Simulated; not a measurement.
A crystal relaxed with r2SCAN+rVV10 in a plane-wave code has space group Cmc2_1 (No. 36) and a = 2.860 Å, b = 11.984 Å, c = 3.696 Å.

| atom | site | x | y | z |
| --- | --- | --- | --- | --- |
| Al | 4a | 0.0000 | 0.6811 | 0.2278 |
| H | 4a | 0.5000 | 0.5209 | 0.4163 |
| Xx | 4a | 0.5000 | 0.7911 | 0.2283 |
| Xx | 4a | 0.5000 | 0.5786 | 0.2237 |

The r2SCAN gap is indirect, 6.24 eV (Y to Γ), below the direct gap of 6.25 eV at Γ. Least and direct gap differ so little that the kind isn't settled. With HSE06 the valence top lies at Γ–Y (0.96 of the way from Γ) and the conduction bottom at Γ, 7.338 eV higher; the smallest vertical gap, at Γ, is 7.344 eV. Least and direct gap differ so little that the kind isn't settled. Meshes: r2SCAN 10×10×8, HSE06 6×6×4. r2SCAN's ε∞ is 2.7, 2.8 and 2.8 along x, y and z.

Task: Which element is Xx?
A. O
B. Se
C. S
D. Te

Result: A. Xx is O: AlO2H (started from an entry of an open crystallographic database) with hydrogen sites as listed. Al is surrounded by 6 O at 1.88–1.94 Å; H is surrounded by 1 O at 0.99 Å; O is surrounded by 4 Al at 1.88–1.94 Å; O is surrounded by 1 H at 0.99 Å and 2 Al at 1.89 Å.

No spin polarisation and no zero-point or thermal motion.

Where an edge lies off the special points, it is a point of the mesh or the k point where a search put PBE's edge or least direct gap, reused for the other functionals, whose own edges may lie a little apart.

The meshes of the hybrids are coarse, so their gaps aren't converged to the digits shown.

Timing: 8 timed runs behind this (inputs of 8 atoms) took 8.5 s to 3.1 min of wall time each (median 45 s), on 4 threads of Arm Neoverse V1. Among them: PBE band structure, 11 s; r2SCAN single point, 16 s; r2SCAN+rVV10 relaxation, 55 s; HSE06 single point, 82 s. This isn't a like-for-like benchmark. The hosts were shared, so the times are rough. The program was a development build.
